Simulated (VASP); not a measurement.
# GaSe: relaxation of cell and atoms with PBE

GaSe:

```
CELL_PARAMETERS angstrom
1.91242 1.10414 8.81934
-1.91242 1.10414 8.81934
0.00000 -2.20827 8.81934
ATOMIC_POSITIONS crystal
Ga 0.95312 0.95312 0.95312
Ga 0.04654 0.04654 0.04654
Se 0.24202 0.24202 0.24202
Se 0.42431 0.42431 0.42431
```

Measurements of this composition are mostly on another form, of space group No. 187.

```json
{"Program": "VASP 6.6.1", "Task": "relaxation of cell and atoms", "Functional": "PBE", "Potentials or basis": "VASP PAW PBE potentials, release 64 (Ga, Se)", "Cutoff": "300 eV", "k mesh": "5 × 5 × 4", "Occupations": "gaussian, width 0.03 eV", "Spin": "no spin polarisation", "Further INCAR settings": "ALGO = Normal; EDIFF = 1e-07; IBRION = 2; EDIFFG = -0.005; NSW = 90; ISIF = 3"}
```

- Relaxed volume: 28.59 Å³/atom
- Relaxed cell: a = 9.293 Å, b = 9.293 Å, c = 9.293 Å, α = 23.75°, β = 23.75°, γ = 23.75°
- Space group after relaxing (to 0.05 Å): R3m (No. 160)
- Energy gained by relaxing: 0.2 meV/atom
- Ionic steps: 21
- Pressure after relaxing: 0.0 GPa
- Largest force after relaxing: 0.004 eV/Å
- Band gap on the k mesh: 1.82 eV, indirect (least direct gap 2.01 eV)

Forces in eV/Å, atoms in the order of the input:
```
Ga   0.000  0.000 -0.003
Ga   0.000  0.000 -0.004
Se   0.000  0.000  0.003
Se   0.000  0.000  0.004
```

Step by step:
```
step  energy change (eV)  largest force (eV/Å)  pressure (GPa)  volume (Å³)
   1              0.0000                0.0050            0.02       111.74
   2              0.0000                0.0084            0.00       111.80
   3              0.0000                0.0128           -0.02       111.85
   4              0.0000                0.0127           -0.02       111.86
   5              0.0000                0.0124           -0.01       111.88
   6             -0.0001                0.0157            0.00       111.94
   7             -0.0001                0.0321            0.03       112.05
   8             -0.0001                0.0225            0.01       111.98
   9             -0.0001                0.0218            0.01       111.99
  10             -0.0001                0.0194            0.02       112.03
  11             -0.0002                0.0146            0.02       112.09
  12             -0.0002                0.0152            0.03       112.22
  13             -0.0003                0.0196            0.04       112.47
  14             -0.0003                0.0574            0.07       112.97
  15             -0.0003                0.0331            0.05       112.66
  16             -0.0004                0.0307            0.05       112.77
  17             -0.0005                0.0234            0.03       113.09
  18             -0.0007                0.0124            0.01       113.74
  19             -0.0006                0.0196           -0.03       115.05
  20             -0.0007                0.0051           -0.01       114.38
  21             -0.0007                0.0043           -0.01       114.35
```

Final structure:
```yaml
crystal:
  lattice:
    - [1.91228, 1.10406, 9.02671]
    - [-1.91228, 1.10406, 9.02671]
    - [0.00000, -2.20812, 9.02671]
  atoms:
    - { symbol: Ga, position: [0.95421, 0.95421, 0.95421] }
    - { symbol: Ga, position: [0.04547, 0.04547, 0.04547] }
    - { symbol: Se, position: [0.24410, 0.24410, 0.24410] }
    - { symbol: Se, position: [0.42222, 0.42222, 0.42222] }
```

Levels at points of the mesh, in eV from the valence-band top:
```
           k point  band 5  band 6  band 7  band 8  band 9  band 10  band 11  band 12  band 13
(0.00, 0.00, 0.00)   -0.89   -0.89   -0.79   -0.79   -0.68     1.82     2.55     4.41     4.41
(0.00, 0.00, 0.50)   -3.22   -2.13   -1.93   -1.87   -1.53     1.89     2.09     4.20     4.25
```

Run time: 21 min on 1 thread of Intel(R) Xeon(R) Platinum 8259CL CPU @ 2.50GHz (Skylake/Cascade Lake), on a shared host, peak memory 0.4 GiB.

Caveat: the k mesh is coarse (spacing up to 0.48 Å⁻¹), so the values aren't converged; an odd mesh through Γ misses points on the zone boundary, where band edges often lie.
